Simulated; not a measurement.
## AgI: the effect of functional

AgI:

```
CELL_PARAMETERS angstrom
0.00000 3.21478 3.21478
3.21478 0.00000 3.21478
3.21478 3.21478 0.00000
ATOMIC_POSITIONS crystal
I 0.75000 0.75000 0.75000
Ag 0.00000 0.00000 0.00000
```

Measurements of this composition are mostly on another form, of space group No. 229.

The cell isn't the ideal one: volume scaled by 0.98.

Alike in all runs:

| Item | Value |
| --- | --- |
| Program | unnamed code |
| Task | single point |
| Potentials or basis | all-electron LAPW, scalar-relativistic |
| Cutoff | 255 eV (chosen from the basis error) |
| Basis error allowed | 0.001 eV/atom |
| k mesh | 7 × 7 × 7 |
| Occupations | fermi-dirac, width 0.05 eV |
| Spin | no spin polarisation |

```csv
functional,gap on the mesh (eV),pressure (GPa)
LDA,?,?
PBEsol,1.20,0.4
r2SCAN,1.83,2.3
```

Task: What does the run with functional LDA give?

Result: gap on the mesh 1.05 eV; pressure -1.4 GPa.

Caveats: spin-orbit coupling is left out, which moves the levels of the heavy elements.

Wall time of the runs with 2 atoms in the input: PBEsol single point, 12 s; LDA single point, 16 s; r2SCAN single point, 21 s. They ran on one thread of Intel Xeon at 2.7 GHz. Each time covers all that its run computed. The hosts were shared, so the times are rough. The program was a development build.
